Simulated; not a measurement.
A relaxation computed with an electronic-structure code, from input to last step.

```yaml
crystal:
  lattice:
    - [-3.21049, 3.21049, 4.5503]
    - [3.21049, -3.21049, 4.5503]
    - [3.21049, 3.21049, -4.5503]
  atoms:
    - { symbol: K, position: [0.5, 0.5, 0.0] }
    - { symbol: Rb, position: [0.75, 0.25, 0.5] }
    - { symbol: Rb, position: [0.25, 0.75, 0.5] }
    - { symbol: In, position: [0.0, 0.0, 0.0] }
    - { symbol: F, position: [0.261, 0.807, 0.068] }
    - { symbol: F, position: [0.807, 0.739, 0.546] }
    - { symbol: F, position: [0.739, 0.193, 0.932] }
    - { symbol: F, position: [0.193, 0.261, 0.454] }
    - { symbol: F, position: [0.214, 0.214, 0.0] }
    - { symbol: F, position: [0.786, 0.786, 0.0] }
basis:
  ecutwfc: 420
kpoints:
  mp_grid: { grid: [4, 4, 4] }
hamiltonian:
  xc: pbe
scf:
  occupations: { method: gaussian, width: 0.1 }
  lower_state_search: "off"
output:
  forces: true
  stress: true
  eigenvalues: true
relax:
  adjacent_minimum: "off"
  f_tol: 0.04
  max_steps: 70
  cell: { stress_tol: 0.4 }
```

```bash
dft run input.yaml --threads 1 --pin off --max-ram 2560MiB --backend cpu --events-out ev --progress --plain --runs-dir out
```

Method: DFT PBE, scalar-relativistic, plane waves, PAW.

Of 6 frames 6 are shown, positions in Å and forces in eV/Å; the SCF threshold varies from step to step. Steps run on the plane waves of an earlier cell, with a Pulay correction in the pressure. The basis is chosen afresh for the last frame, the zero of the energies, and at times for earlier ones too; energy and pressure step there, also at an unchanged geometry. Here that happened at step 6 (-3 meV/atom, 0.3 GPa); the frames before carry an error of that size.

```xyz
10
Lattice="-3.2105 3.2105 4.5503 3.2105 -3.2105 4.5503 3.2105 3.2105 -4.5503" Properties=species:S:1:pos:R:3:forces:R:3 pbc="T T T" step=1 free_energy_over_end_meV_per_atom=45.05 pressure_GPa=4.96
K     0.0000    0.0000    4.5503    0.0000    0.0000    0.0000
Rb    0.0000    3.2105    2.2752    0.0000    0.0000    0.0000
Rb    3.2105    0.0000    2.2752    0.0000    0.0000    0.0000
In    0.0000    0.0000    0.0000    0.0000    0.0000    0.0000
F     1.9712   -1.5346    4.5503   -0.1992    0.4236    0.0000
F     1.5346    1.9712    4.5503   -0.4236   -0.1992    0.0000
F     1.2392    4.7451    0.0000    0.1992   -0.4236    0.0000
F     1.6759    1.2392    0.0000    0.4236    0.1992    0.0000
F     0.0000    0.0000    1.9475    0.0000    0.0000    2.4113
F     0.0000    0.0000    7.1531    0.0000    0.0000   -2.4113
10
Lattice="-3.2732 3.2732 4.6019 3.2732 -3.2732 4.6019 3.2732 3.2732 -4.6019" Properties=species:S:1:pos:R:3:forces:R:3 pbc="T T T" step=2 free_energy_over_end_meV_per_atom=12.14 pressure_GPa=0.46
K     0.0000    0.0000    4.6019    0.0000    0.0000    0.0000
Rb    0.0000    3.2732    2.3010    0.0000    0.0000    0.0000
Rb    3.2732    0.0000    2.3010    0.0000    0.0000    0.0000
In    0.0000    0.0000    0.0000    0.0000    0.0000    0.0000
F     2.0415   -1.5432    4.6019    0.1082   -0.0072    0.0000
F     1.5432    2.0415    4.6019    0.0072    0.1082    0.0000
F     1.2317    4.8164    0.0000   -0.1082    0.0072    0.0000
F     1.7300    1.2317    0.0000   -0.0072   -0.1082    0.0000
F     0.0000    0.0000    2.0408    0.0000    0.0000    0.6308
F     0.0000    0.0000    7.1630    0.0000    0.0000   -0.6308
10
Lattice="-3.2644 3.2644 4.6260 3.2644 -3.2644 4.6260 3.2644 3.2644 -4.6260" Properties=species:S:1:pos:R:3:forces:R:3 pbc="T T T" step=3 free_energy_over_end_meV_per_atom=6.73 pressure_GPa=-0.03
K     0.0000    0.0000    4.6260    0.0000    0.0000    0.0000
Rb    0.0000    3.2644    2.3130    0.0000    0.0000    0.0000
Rb    3.2644    0.0000    2.3130    0.0000    0.0000    0.0000
In    0.0000    0.0000    0.0000    0.0000    0.0000    0.0000
F     2.0918   -1.4966    4.6260    0.1220   -0.0507    0.0000
F     1.4966    2.0918    4.6260    0.0507    0.1220    0.0000
F     1.1726    4.7610    0.0000   -0.1220    0.0507    0.0000
F     1.7679    1.1726    0.0000   -0.0507   -0.1220    0.0000
F     0.0000    0.0000    2.0798    0.0000    0.0000    0.1647
F     0.0000    0.0000    7.1723    0.0000    0.0000   -0.1647
10
Lattice="-3.2465 3.2465 4.6755 3.2465 -3.2465 4.6755 3.2465 3.2465 -4.6755" Properties=species:S:1:pos:R:3:forces:R:3 pbc="T T T" step=4 free_energy_over_end_meV_per_atom=3.50 pressure_GPa=-0.36
K     0.0000    0.0000    4.6755    0.0000    0.0000    0.0000
Rb    0.0000    3.2465    2.3378    0.0000    0.0000    0.0000
Rb    3.2465    0.0000    2.3378    0.0000    0.0000    0.0000
In    0.0000    0.0000    0.0000    0.0000    0.0000    0.0000
F     2.2047   -1.4027    4.6755    0.0500   -0.0821    0.0000
F     1.4027    2.2047    4.6755    0.0821    0.0500    0.0000
F     1.0418    4.6492    0.0000   -0.0500    0.0821    0.0000
F     1.8437    1.0418    0.0000   -0.0821   -0.0500    0.0000
F     0.0000    0.0000    2.1153    0.0000    0.0000   -0.0997
F     0.0000    0.0000    7.2357    0.0000    0.0000    0.0997
10
Lattice="-3.2409 3.2409 4.6775 3.2409 -3.2409 4.6775 3.2409 3.2409 -4.6775" Properties=species:S:1:pos:R:3:forces:R:3 pbc="T T T" step=5 free_energy_over_end_meV_per_atom=3.12 pressure_GPa=-0.06
K     0.0000    0.0000    4.6775    0.0000    0.0000    0.0000
Rb    0.0000    3.2409    2.3388    0.0000    0.0000    0.0000
Rb    3.2409    0.0000    2.3388    0.0000    0.0000    0.0000
In    0.0000    0.0000    0.0000    0.0000    0.0000    0.0000
F     2.2004   -1.4054    4.6775    0.0065   -0.0035    0.0000
F     1.4054    2.2004    4.6775    0.0035    0.0065    0.0000
F     1.0405    4.6463    0.0000   -0.0065    0.0035    0.0000
F     1.8355    1.0405    0.0000   -0.0035   -0.0065    0.0000
F     0.0000    0.0000    2.1108    0.0000    0.0000   -0.0176
F     0.0000    0.0000    7.2442    0.0000    0.0000    0.0176
10
Lattice="-3.2409 3.2409 4.6775 3.2409 -3.2409 4.6775 3.2409 3.2409 -4.6775" Properties=species:S:1:pos:R:3:forces:R:3 pbc="T T T" step=6 free_energy_over_end_meV_per_atom=0.00 pressure_GPa=0.25
K     0.0000    0.0000    4.6775    0.0000    0.0000    0.0000
Rb    0.0000    3.2409    2.3388    0.0000    0.0000    0.0000
Rb    3.2409    0.0000    2.3388    0.0000    0.0000    0.0000
In    0.0000    0.0000    0.0000    0.0000    0.0000    0.0000
F     2.2004   -1.4054    4.6775    0.0058   -0.0025    0.0000
F     1.4054    2.2004    4.6775    0.0025    0.0058    0.0000
F     1.0405    4.6463    0.0000   -0.0058    0.0025    0.0000
F     1.8355    1.0405    0.0000   -0.0025   -0.0058    0.0000
F     0.0000    0.0000    2.1108    0.0000    0.0000   -0.0144
F     0.0000    0.0000    7.2442    0.0000    0.0000    0.0144
```

It took 59 s on 1 thread of Arm Neoverse V2 (shared host), peak memory 0.5 GiB.

The k mesh is coarse.